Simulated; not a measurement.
CuBiSeO (P4/nmm) from a database structure was relaxed with 3 functionals, cell and atoms free, the symmetry of the start kept (meshes: PBE-D3(BJ) 6×6×4, r2SCAN+rVV10 6×6×4, PBE-D4 6×6×4). (Simulation; spin polarisation is off.)

The r2SCAN+rVV10 result:
```
Cu Bi Se O
1.0
     3.90323    0.00000    0.00000
     0.00000    3.90323    0.00000
     0.00000    0.00000    8.94636
Cu Bi Se O
2 2 2 2
Direct
  0.00000 0.00000 0.50000
  0.50000 0.50000 0.50000
  0.00000 0.50000 0.85984
  0.50000 0.00000 0.14016
  0.50000 0.00000 0.67358
  0.00000 0.50000 0.32642
  0.50000 0.50000 0.00000
  0.00000 0.00000 0.00000
```

It is tetragonal, P4/nmm (No. 129); conventional cell a = 3.903 Å, c = 8.946 Å, 17.04 Å³ an atom. Around Cu lie 4 Se at 2.49 Å; around Bi lie 4 O at 2.32 Å and 4 Se at 3.22 Å; around Se lie 4 Cu at 2.49 Å and 4 Bi at 3.22 Å; around O lie 4 Bi at 2.32 Å.

**Question.** How does the cell change with PBE-D4?

**Answer.** a = 3.914 Å, c = 8.882 Å; the volume differs by -0.2 % from r2SCAN+rVV10's. Cu is surrounded by 4 Se at 2.50 Å; Bi is surrounded by 4 O at 2.33 Å and 4 Se at 3.21 Å; Se is surrounded by 4 Cu at 2.50 Å and 4 Bi at 3.21 Å (further sites aren't listed).

**Question.** What lattice does PBE-D3(BJ) give?

**Answer.** a = 3.912 Å, c = 8.884 Å; the volume differs by -0.2 % from r2SCAN+rVV10's. Cu has 4 Se at 2.50 Å; Bi has 4 O at 2.33 Å and 4 Se at 3.21 Å; Se has 4 Cu at 2.50 Å and 4 Bi at 3.21 Å (further sites aren't listed).

**Question.** How do the relaxed cells compare with measured ones?

**Answer.**
Calculation and measurement side by side:
- Lattice constant a, measured 3.9271 Å: PBE-D3(BJ) 3.912 (-0.4 %), r2SCAN+rVV10 3.903 (-0.6 %), PBE-D4 3.914 (-0.3 %). Source: 3.9271 Å (a, pristine without ball milling; 300 K; powder XRD, Rietveld refinement; ceramic; polycrystalline pristine sample from non-milled powder; room temperature implied; “Influence of Bi substitution with rare-earth elements on the transport properties of BiCuSeO oxyselenides”, 2021, arxiv:2104.10509).
- Lattice constant c, measured 8.9278 Å: PBE-D3(BJ) 8.884 (-0.5 %), r2SCAN+rVV10 8.946 (+0.2 %), PBE-D4 8.882 (-0.5 %). Source: 8.9278 Å (c, pristine without ball milling; 300 K; powder XRD, Rietveld refinement; ceramic; polycrystalline pristine sample from non-milled powder; room temperature implied; “Influence of Bi substitution with rare-earth elements on the transport properties of BiCuSeO oxyselenides”, 2021, arxiv:2104.10509).
The calculated lattice is static; the measured one holds thermal expansion and zero-point motion. Reports marked as nanostructured, strained, doped, implanted or mixed samples, and transport gaps, were set aside.

Spin-orbit coupling is left out; in compounds of Pb, Bi, Tl or Hg it can lower a gap by up to about 1 eV, split its edges or invert the bands.

Wall time of the runs with 8 atoms in the input: PBE band structure, 11 s; PBE-D4 relaxation, 24 s; PBE-D3(BJ) relaxation, 48 s; r2SCAN+rVV10 relaxation, 85 s. They ran on 4 threads of Arm Neoverse V1. Launch command: `dft run input.yaml --threads 4 --pin off --max-ram 7372MiB --backend cpu --events-out ev --progress --plain --runs-dir out`. The times give a sense of scale, and aren't a controlled comparison. The hosts were shared, and the program was a development build.
